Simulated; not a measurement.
NaBi: input, output and frames of a trajectory

Method: DFT PBE, scalar-relativistic, plane waves, PAW. Cutoff 420 eV, shifted (0.5, 0.5, 0.5 steps) 2×2×2 k-points, Fermi–Dirac smearing of 0.069 eV. The mesh is coarse. Spin–orbit coupling is left out, which can shift energies with elements as heavy as these. No spin polarisation.

16 atoms, starting at 1.02 times the perfect crystal's volume (space group P4/mmm, the cell as given, not relaxed at this level); constant energy, velocities drawn at 800 K, fixed cell; 18 steps of 3 fs. The run is short and not equilibrated.

The calculation finished and met its thresholds.

The run took 2.7 min on 4 threads of Arm Neoverse N1, with other jobs on the host, peak memory 1.3 GiB.

Command:
```bash
dft run input.yaml --threads 4 --pin off --max-ram 5120MiB --backend cpu --events-out ev --progress --plain --runs-dir out
```

Input:
```yaml
crystal:
  lattice:
    - [0.0, -6.8555105891, 4.8993722655]
    - [-6.8555105891, 0.0, -4.8993722655]
    - [6.8555105891, 0.0, -4.8993722655]
  atoms:
    - { symbol: Na, position: [0.25, 0.0, 0.75] }
    - { symbol: Na, position: [0.75, 0.25, 0.0] }
    - { symbol: Na, position: [0.25, 0.25, 0.5] }
    - { symbol: Na, position: [0.25, 0.75, 0.0] }
    - { symbol: Na, position: [0.75, 0.0, 0.25] }
    - { symbol: Na, position: [0.75, 0.5, 0.75] }
    - { symbol: Na, position: [0.25, 0.5, 0.25] }
    - { symbol: Na, position: [0.75, 0.75, 0.5] }
    - { symbol: Bi, position: [0.5, 0.5, 0.0] }
    - { symbol: Bi, position: [0.0, 0.75, 0.25] }
    - { symbol: Bi, position: [0.5, 0.75, 0.75] }
    - { symbol: Bi, position: [0.5, 0.25, 0.25] }
    - { symbol: Bi, position: [0.0, 0.5, 0.5] }
    - { symbol: Bi, position: [0.0, 0.0, 0.0] }
    - { symbol: Bi, position: [0.5, 0.0, 0.5] }
    - { symbol: Bi, position: [0.0, 0.25, 0.75] }
basis:
  ecutwfc: 420
kpoints:
  mp_grid: { grid: [2, 2, 2], shift: [0.5, 0.5, 0.5] }
hamiltonian:
  xc: pbe
scf:
  occupations: { method: fermi_dirac, width: 0.0689 }
  lower_state_search: "off"
  convergence: { dr2_threshold: 1.0e-07 }
output:
  forces: true
  stress: true
md:
  timestep: 3.0
  n_steps: 18
  ensemble: nve
  temperature: 800.0
  initial_velocities: maxwell_boltzmann
  seed: 34837
```

Output (its end):
```
...
SCF converged after 6 iterations
Free energy (F): -111068.066139 eV
Harris-Foulkes:  -111068.066139 eV  (|F-HF|=4.66e-8)
Internal energy: -111067.996713 eV  (E = F + TS)
E sigma→0 (E₀):  -111068.031426 eV
Entropy (-TS):   -0.069426 eV (-4.339 meV/atom)
Fermi energy:    7.342193 eV
--- Per-component energies (eV) ---
  E_band       = -2601.367744
  E_kinetic    = 3390.420329
  E_local      = -22627.910070  (includes V_loc(G=0)·N_el)
  E_nonlocal   = 5392.244473
  E_hartree    = 7703.282245
  E_xc         = -1521.526896
  E_vxc        = -1554.862507  (∫ρ·V_xc dr)
  E_paw        = -87411.897925  (= ΣΔE_a)
  E_vpaw       = -2607.825716  (= ΣTr[D̂ρ^β])
  E_aug_tail   = -0.003732  (compensation charges beyond the density's cutoff)
  E_ewald      = -15992.605138
  E_smearing   = -0.069426  (= −TS)
  E_closure    = -0.000000  (closes the sum)
  Σ components = -111068.066139   (vs F -111068.066139, Δ=0.00e0)
--- Forces (eV/Å), atoms counted from 1 ---
  atom   1  Na     0.33431210    -0.21741227     0.09200937
  atom   2  Na     0.19550256     0.14665840     0.16590423
  atom   3  Na     0.19604434    -0.01322599    -0.06918557
  atom   4  Na    -0.22933869     0.29822042     0.16185304
  atom   5  Na    -0.50153067    -0.06029728    -0.13049168
  atom   6  Na    -0.02608380    -0.31377061     0.09210531
  atom   7  Na    -0.03901766    -0.08013287    -0.15285965
  atom   8  Na     0.84083963     0.54261784     1.10506200
  atom   9  Bi    -0.02653859    -0.02854152     0.48359695
  atom  10  Bi    -0.34027905    -0.35645940    -0.00706374
  atom  11  Bi     0.19178909     0.02774776    -0.51224250
  atom  12  Bi     0.02930154     0.06514572    -0.32901725
  atom  13  Bi     0.19404509    -0.15789538     0.02887836
  atom  14  Bi     0.16892455     0.14589159     0.40605932
  atom  15  Bi    -0.27901348     0.28800589    -0.17586434
  atom  16  Bi    -0.70892938    -0.28656443    -1.15881632
  max |Σ_I F_I| component: 7.25e-5 eV/Å
--- Stress (GPa, compression-positive) ---
        0.740847       0.047467       0.409625
        0.047467       0.851579       0.319661
        0.409625       0.319660       1.439585
  P = ⅓ Tr σ = 1.0107 GPa (10.107 kbar)
--- MD trajectory: 18 steps, t = 0.0 → 54.0 fs ---
  final state: T = 351.3 K   F+E_penalty+E_count = -111068.06613945 eV   E_kin = 0.681226 eV
  conserved energy: peak-to-peak 1.267e-3 eV (7.916e-5 eV/atom) over 54.0 fs
```

Frames along the run (Å, eV/Å; dE is the potential energy from the first frame):

```xyz
16
Lattice="0.000 -6.856 4.899 -6.856 0.000 -4.899 6.856 0.000 -4.899" Properties=species:S:1:pos:R:3:forces:R:3 pbc="T T T" time_fs=0.00 dE_eV=0.0000 T_K=800
Na    5.142   -1.714   -2.450    0.000    0.000    0.000
Na   -1.714   -5.142    2.450    0.000    0.000    0.000
Na    1.714   -1.714   -2.450    0.000    0.000    0.000
Na   -5.142   -1.714   -2.450    0.000    0.000    0.000
Na    1.714   -5.142    2.450    0.000    0.000    0.000
Na    1.714   -5.142   -2.450    0.000    0.000    0.000
Na   -1.714   -1.714   -2.450    0.000    0.000    0.000
Na   -1.714   -5.142   -2.450    0.000    0.000    0.000
Bi   -3.428   -3.428    0.000    0.000    0.000    0.000
Bi   -3.428    0.000   -4.899    0.000    0.000    0.000
Bi    0.000   -3.428   -4.899    0.000    0.000    0.000
Bi    0.000   -3.428    0.000    0.000    0.000    0.000
Bi    0.000    0.000   -4.899    0.000    0.000    0.000
Bi    0.000    0.000    0.000    0.000    0.000    0.000
Bi    3.428   -3.428    0.000    0.000    0.000    0.000
Bi    3.428    0.000   -4.899    0.000    0.000    0.000
16
Lattice="0.000 -6.856 4.899 -6.856 0.000 -4.899 6.856 0.000 -4.899" Properties=species:S:1:pos:R:3:forces:R:3 pbc="T T T" time_fs=3.00 dE_eV=0.0050 T_K=797
Na    5.121   -1.710   -2.450    0.030   -0.018    0.007
Na   -1.725   -5.150    2.446    0.020    0.013    0.011
Na    1.701   -1.711   -2.445    0.011   -0.001   -0.001
Na   -5.129   -1.725   -2.462   -0.024    0.026    0.017
Na    1.732   -5.139    2.457   -0.042   -0.004   -0.005
Na    1.710   -5.122   -2.456   -0.007   -0.028    0.010
Na   -1.713   -1.711   -2.443   -0.001   -0.012   -0.011
Na   -1.737   -5.165   -2.491    0.046    0.033    0.064
Bi   -3.424   -3.428   -0.009   -0.002   -0.013    0.028
Bi   -3.420    0.011   -4.902   -0.014   -0.017    0.001
Bi   -0.007   -3.423   -4.893    0.011    0.008   -0.040
Bi   -0.004   -3.429    0.008   -0.006   -0.003   -0.030
Bi   -0.002    0.004   -4.900    0.004   -0.014   -0.008
Bi    0.000   -0.005   -0.005    0.011    0.001    0.021
Bi    3.431   -3.437    0.000   -0.010    0.020   -0.007
Bi    3.430   -0.003   -4.891   -0.027    0.008   -0.056
16
Lattice="0.000 -6.856 4.899 -6.856 0.000 -4.899 6.856 0.000 -4.899" Properties=species:S:1:pos:R:3:forces:R:3 pbc="T T T" time_fs=9.00 dE_eV=0.0447 T_K=777
Na    5.081   -1.704   -2.450    0.089   -0.056    0.022
Na   -1.746   -5.168    2.440    0.057    0.040    0.034
Na    1.675   -1.704   -2.436    0.033   -0.002   -0.005
Na   -5.104   -1.746   -2.487   -0.069    0.076    0.049
Na    1.769   -5.134    2.471   -0.129   -0.012   -0.016
Na    1.702   -5.084   -2.470   -0.022   -0.081    0.028
Na   -1.710   -1.707   -2.430   -0.003   -0.034   -0.034
Na   -1.783   -5.210   -2.572    0.146    0.099    0.198
Bi   -3.416   -3.429   -0.028   -0.006   -0.034    0.084
Bi   -3.403    0.033   -4.908   -0.044   -0.053    0.002
Bi   -0.022   -3.413   -4.881    0.032    0.024   -0.117
Bi   -0.012   -3.431    0.024   -0.014   -0.001   -0.082
Bi   -0.005    0.012   -4.900    0.014   -0.041   -0.020
Bi   -0.001   -0.014   -0.015    0.036    0.004    0.062
Bi    3.439   -3.456    0.000   -0.031    0.063   -0.027
Bi    3.434   -0.009   -4.874   -0.091    0.008   -0.180
16
Lattice="0.000 -6.856 4.899 -6.856 0.000 -4.899 6.856 0.000 -4.899" Properties=species:S:1:pos:R:3:forces:R:3 pbc="T T T" time_fs=12.00 dE_eV=0.0790 T_K=759
Na    5.061   -1.700   -2.450    0.118   -0.075    0.030
Na   -1.756   -5.176    2.437    0.075    0.053    0.046
Na    1.663   -1.701   -2.431    0.044   -0.002   -0.007
Na   -5.092   -1.756   -2.499   -0.090    0.100    0.064
Na    1.786   -5.131    2.478   -0.172   -0.016   -0.022
Na    1.698   -5.065   -2.476   -0.029   -0.106    0.036
Na   -1.709   -1.705   -2.424   -0.004   -0.044   -0.045
Na   -1.806   -5.232   -2.611    0.201    0.133    0.270
Bi   -3.411   -3.430   -0.037   -0.007   -0.042    0.113
Bi   -3.395    0.043   -4.910   -0.059   -0.071    0.002
Bi   -0.030   -3.408   -4.875    0.042    0.031   -0.153
Bi   -0.016   -3.432    0.032   -0.015    0.002   -0.105
Bi   -0.007    0.016   -4.900    0.020   -0.054   -0.024
Bi   -0.002   -0.018   -0.020    0.049    0.006    0.083
Bi    3.442   -3.465    0.000   -0.044    0.086   -0.040
Bi    3.436   -0.013   -4.866   -0.128    0.000   -0.249
16
Lattice="0.000 -6.856 4.899 -6.856 0.000 -4.899 6.856 0.000 -4.899" Properties=species:S:1:pos:R:3:forces:R:3 pbc="T T T" time_fs=18.00 dE_eV=0.1741 T_K=710
Na    5.023   -1.695   -2.450    0.170   -0.113    0.046
Na   -1.776   -5.192    2.431    0.106    0.077    0.069
Na    1.638   -1.694   -2.422    0.066   -0.001   -0.012
Na   -5.069   -1.775   -2.522   -0.128    0.146    0.091
Na    1.819   -5.126    2.491   -0.256   -0.025   -0.034
Na    1.690   -5.029   -2.489   -0.041   -0.153    0.050
Na   -1.706   -1.701   -2.412   -0.008   -0.063   -0.067
Na   -1.848   -5.275   -2.687    0.320    0.207    0.424
Bi   -3.403   -3.431   -0.056   -0.008   -0.054    0.171
Bi   -3.379    0.065   -4.916   -0.092   -0.108    0.002
Bi   -0.045   -3.398   -4.863    0.062    0.043   -0.222
Bi   -0.025   -3.434    0.047   -0.016    0.009   -0.145
Bi   -0.011    0.024   -4.901    0.035   -0.078   -0.028
Bi   -0.003   -0.027   -0.030    0.077    0.014    0.126
Bi    3.449   -3.484    0.000   -0.072    0.130   -0.069
Bi    3.440   -0.019   -4.850   -0.217   -0.032   -0.402
16
Lattice="0.000 -6.856 4.899 -6.856 0.000 -4.899 6.856 0.000 -4.899" Properties=species:S:1:pos:R:3:forces:R:3 pbc="T T T" time_fs=21.00 dE_eV=0.2334 T_K=680
Na    5.004   -1.693   -2.449    0.194   -0.132    0.054
Na   -1.786   -5.200    2.429    0.120    0.088    0.080
Na    1.626   -1.691   -2.417    0.077    0.000   -0.015
Na   -5.058   -1.784   -2.533   -0.145    0.167    0.103
Na    1.834   -5.124    2.498   -0.296   -0.029   -0.041
Na    1.685   -5.012   -2.495   -0.046   -0.174    0.057
Na   -1.705   -1.700   -2.406   -0.009   -0.071   -0.078
Na   -1.867   -5.295   -2.723    0.385    0.247    0.507
Bi   -3.399   -3.431   -0.065   -0.008   -0.058    0.200
Bi   -3.370    0.076   -4.919   -0.110   -0.127    0.002
Bi   -0.052   -3.392   -4.857    0.072    0.047   -0.254
Bi   -0.029   -3.435    0.055   -0.015    0.013   -0.163
Bi   -0.012    0.027   -4.901    0.045   -0.088   -0.028
Bi   -0.003   -0.032   -0.035    0.091    0.020    0.147
Bi    3.453   -3.493    0.000   -0.087    0.152   -0.086
Bi    3.442   -0.022   -4.843   -0.267   -0.057   -0.485
16
Lattice="0.000 -6.856 4.899 -6.856 0.000 -4.899 6.856 0.000 -4.899" Properties=species:S:1:pos:R:3:forces:R:3 pbc="T T T" time_fs=24.00 dE_eV=0.2989 T_K=646
Na    4.987   -1.691   -2.449    0.217   -0.149    0.062
Na   -1.794   -5.207    2.426    0.133    0.099    0.092
Na    1.614   -1.688   -2.413    0.088    0.001   -0.018
Na   -5.048   -1.792   -2.544   -0.160    0.187    0.114
Na    1.848   -5.122    2.504   -0.333   -0.033   -0.048
Na    1.681   -4.995   -2.501   -0.050   -0.194    0.063
Na   -1.703   -1.698   -2.401   -0.011   -0.077   -0.088
Na   -1.885   -5.315   -2.756    0.451    0.289    0.591
Bi   -3.395   -3.432   -0.074   -0.009   -0.061    0.229
Bi   -3.362    0.087   -4.922   -0.128   -0.146    0.002
Bi   -0.059   -3.387   -4.852    0.081    0.050   -0.285
Bi   -0.033   -3.436    0.062   -0.013    0.017   -0.180
Bi   -0.014    0.031   -4.901    0.055   -0.097   -0.027
Bi   -0.003   -0.036   -0.040    0.105    0.027    0.169
Bi    3.456   -3.502    0.000   -0.104    0.174   -0.103
Bi    3.444   -0.025   -4.835   -0.321   -0.086   -0.572
16
Lattice="0.000 -6.856 4.899 -6.856 0.000 -4.899 6.856 0.000 -4.899" Properties=species:S:1:pos:R:3:forces:R:3 pbc="T T T" time_fs=30.00 dE_eV=0.4426 T_K=572
Na    4.955   -1.690   -2.447    0.256   -0.181    0.077
Na   -1.811   -5.221    2.423    0.156    0.118    0.113
Na    1.591   -1.681   -2.404    0.110    0.001   -0.026
Na   -5.029   -1.806   -2.564   -0.186    0.223    0.132
Na    1.872   -5.118    2.517   -0.400   -0.040   -0.063
Na    1.671   -4.964   -2.512   -0.055   -0.230    0.073
Na   -1.701   -1.697   -2.392   -0.016   -0.088   -0.107
Na   -1.916   -5.350   -2.817    0.587    0.375    0.763
Bi   -3.387   -3.433   -0.092   -0.010   -0.062    0.287
Bi   -3.346    0.108   -4.927   -0.167   -0.185    0.001
Bi   -0.074   -3.377   -4.841    0.101    0.052   -0.342
Bi   -0.041   -3.438    0.077   -0.008    0.026   -0.212
Bi   -0.018    0.039   -4.902    0.078   -0.113   -0.022
Bi   -0.004   -0.045   -0.049    0.131    0.045    0.214
Bi    3.463   -3.520    0.000   -0.139    0.215   -0.136
Bi    3.447   -0.032   -4.821   -0.437   -0.155   -0.750
16
Lattice="0.000 -6.856 4.899 -6.856 0.000 -4.899 6.856 0.000 -4.899" Properties=species:S:1:pos:R:3:forces:R:3 pbc="T T T" time_fs=33.00 dE_eV=0.5167 T_K=534
Na    4.940   -1.690   -2.446    0.274   -0.195    0.083
Na   -1.818   -5.227    2.422    0.165    0.126    0.123
Na    1.581   -1.678   -2.400    0.121    0.001   -0.031
Na   -5.020   -1.812   -2.574   -0.197    0.238    0.140
Na    1.882   -5.116    2.523   -0.429   -0.044   -0.070
Na    1.666   -4.950   -2.517   -0.056   -0.246    0.077
Na   -1.700   -1.696   -2.387   -0.019   -0.091   -0.116
Na   -1.928   -5.366   -2.843    0.652    0.418    0.845
Bi   -3.383   -3.434   -0.101   -0.010   -0.061    0.315
Bi   -3.339    0.118   -4.930   -0.187   -0.205    0.000
Bi   -0.081   -3.372   -4.835    0.111    0.052   -0.368
Bi   -0.045   -3.439    0.085   -0.005    0.030   -0.228
Bi   -0.019    0.042   -4.902    0.091   -0.120   -0.019
Bi   -0.004   -0.050   -0.053    0.142    0.055    0.237
Bi    3.466   -3.529   -0.001   -0.157    0.234   -0.151
Bi    3.448   -0.035   -4.814   -0.495   -0.192   -0.838
16
Lattice="0.000 -6.856 4.899 -6.856 0.000 -4.899 6.856 0.000 -4.899" Properties=species:S:1:pos:R:3:forces:R:3 pbc="T T T" time_fs=36.00 dE_eV=0.5894 T_K=496
Na    4.926   -1.691   -2.444    0.289   -0.206    0.089
Na   -1.825   -5.233    2.422    0.173    0.133    0.132
Na    1.571   -1.675   -2.395    0.132    0.001   -0.036
Na   -5.013   -1.817   -2.582   -0.206    0.252    0.147
Na    1.890   -5.114    2.528   -0.453   -0.047   -0.079
Na    1.660   -4.937   -2.522   -0.056   -0.261    0.081
Na   -1.699   -1.696   -2.384   -0.022   -0.094   -0.123
Na   -1.937   -5.380   -2.866    0.712    0.458    0.922
Bi   -3.379   -3.435   -0.109   -0.011   -0.058    0.342
Bi   -3.331    0.129   -4.933   -0.208   -0.226   -0.001
Bi   -0.088   -3.367   -4.830    0.121    0.051   -0.393
Bi   -0.049   -3.440    0.092   -0.002    0.034   -0.243
Bi   -0.021    0.046   -4.903    0.105   -0.126   -0.014
Bi   -0.004   -0.054   -0.058    0.152    0.067    0.260
Bi    3.470   -3.538   -0.001   -0.176    0.251   -0.165
Bi    3.449   -0.038   -4.807   -0.551   -0.228   -0.920
16
Lattice="0.000 -6.856 4.899 -6.856 0.000 -4.899 6.856 0.000 -4.899" Properties=species:S:1:pos:R:3:forces:R:3 pbc="T T T" time_fs=42.00 dE_eV=0.7206 T_K=429
Na    4.902   -1.696   -2.439    0.312   -0.221    0.096
Na   -1.836   -5.243    2.422    0.186    0.143    0.148
Na    1.552   -1.668   -2.388    0.154   -0.001   -0.046
Na   -5.000   -1.824   -2.599   -0.219    0.275    0.156
Na    1.901   -5.111    2.539   -0.489   -0.053   -0.096
Na    1.649   -4.913   -2.531   -0.051   -0.285    0.087
Na   -1.697   -1.698   -2.377   -0.028   -0.094   -0.137
Na   -1.948   -5.402   -2.900    0.808    0.522    1.046
Bi   -3.371   -3.436   -0.126   -0.014   -0.050    0.394
Bi   -3.315    0.149   -4.938   -0.251   -0.269   -0.003
Bi   -0.102   -3.356   -4.820    0.143    0.046   -0.438
Bi   -0.058   -3.442    0.106    0.007    0.043   -0.272
Bi   -0.024    0.053   -4.903    0.134   -0.138   -0.002
Bi   -0.004   -0.063   -0.066    0.167    0.092    0.308
Bi    3.476   -3.555   -0.002   -0.213    0.277   -0.183
Bi    3.451   -0.046   -4.796   -0.646   -0.286   -1.058
16
Lattice="0.000 -6.856 4.899 -6.856 0.000 -4.899 6.856 0.000 -4.899" Properties=species:S:1:pos:R:3:forces:R:3 pbc="T T T" time_fs=45.00 dE_eV=0.7745 T_K=401
Na    4.892   -1.699   -2.437    0.321   -0.225    0.097
Na   -1.840   -5.247    2.423    0.190    0.146    0.155
Na    1.543   -1.665   -2.384    0.165   -0.003   -0.052
Na   -4.995   -1.826   -2.606   -0.224    0.284    0.159
Na    1.904   -5.110    2.543   -0.499   -0.055   -0.105
Na    1.643   -4.903   -2.535   -0.047   -0.294    0.089
Na   -1.697   -1.699   -2.375   -0.031   -0.093   -0.142
Na   -1.949   -5.411   -2.912    0.839    0.543    1.088
Bi   -3.367   -3.437   -0.134   -0.016   -0.045    0.418
Bi   -3.308    0.159   -4.941   -0.273   -0.291   -0.005
Bi   -0.109   -3.351   -4.816    0.154    0.042   -0.458
Bi   -0.062   -3.443    0.113    0.012    0.048   -0.286
Bi   -0.025    0.057   -4.904    0.149   -0.143    0.005
Bi   -0.004   -0.068   -0.071    0.171    0.105    0.332
Bi    3.479   -3.564   -0.002   -0.231    0.286   -0.188
Bi    3.451   -0.049   -4.791   -0.681   -0.303   -1.107
16
Lattice="0.000 -6.856 4.899 -6.856 0.000 -4.899 6.856 0.000 -4.899" Properties=species:S:1:pos:R:3:forces:R:3 pbc="T T T" time_fs=51.00 dE_eV=0.8505 T_K=362
Na    4.875   -1.709   -2.430    0.332   -0.223    0.096
Na   -1.847   -5.253    2.427    0.195    0.148    0.164
Na    1.528   -1.658   -2.377    0.186   -0.009   -0.063
Na   -4.987   -1.827   -2.618   -0.229    0.295    0.162
Na    1.904   -5.109    2.551   -0.506   -0.059   -0.122
Na    1.631   -4.886   -2.541   -0.034   -0.309    0.092
Na   -1.696   -1.702   -2.372   -0.036   -0.086   -0.150
Na   -1.942   -5.422   -2.923    0.856    0.554    1.118
Bi   -3.359   -3.439   -0.150   -0.022   -0.034    0.463
Bi   -3.293    0.179   -4.946   -0.318   -0.335   -0.006
Bi   -0.123   -3.340   -4.807    0.179    0.033   -0.496
Bi   -0.070   -3.445    0.127    0.023    0.059   -0.315
Bi   -0.028    0.063   -4.904    0.179   -0.153    0.020
Bi   -0.003   -0.076   -0.078    0.172    0.132    0.381
Bi    3.485   -3.580   -0.003   -0.264    0.291   -0.184
Bi    3.451   -0.057   -4.782   -0.713   -0.304   -1.159
16
Lattice="0.000 -6.856 4.899 -6.856 0.000 -4.899 6.856 0.000 -4.899" Properties=species:S:1:pos:R:3:forces:R:3 pbc="T T T" time_fs=54.00 dE_eV=0.8711 T_K=351
Na    4.868   -1.715   -2.426    0.334   -0.217    0.092
Na   -1.850   -5.256    2.430    0.196    0.147    0.166
Na    1.521   -1.655   -2.374    0.196   -0.013   -0.069
Na   -4.984   -1.825   -2.623   -0.229    0.298    0.162
Na    1.901   -5.108    2.554   -0.502   -0.060   -0.130
Na    1.624   -4.879   -2.544   -0.026   -0.314    0.092
Na   -1.695   -1.704   -2.371   -0.039   -0.080   -0.153
Na   -1.933   -5.424   -2.922    0.841    0.543    1.105
Bi   -3.355   -3.439   -0.158   -0.027   -0.029    0.484
Bi   -3.286    0.189   -4.949   -0.340   -0.356   -0.007
Bi   -0.130   -3.335   -4.803    0.192    0.028   -0.512
Bi   -0.074   -3.446    0.134    0.029    0.065   -0.329
Bi   -0.029    0.067   -4.905    0.194   -0.158    0.029
Bi   -0.003   -0.080   -0.082    0.169    0.146    0.406
Bi    3.488   -3.589   -0.004   -0.279    0.288   -0.176
Bi    3.450   -0.061   -4.778   -0.709   -0.287   -1.159
```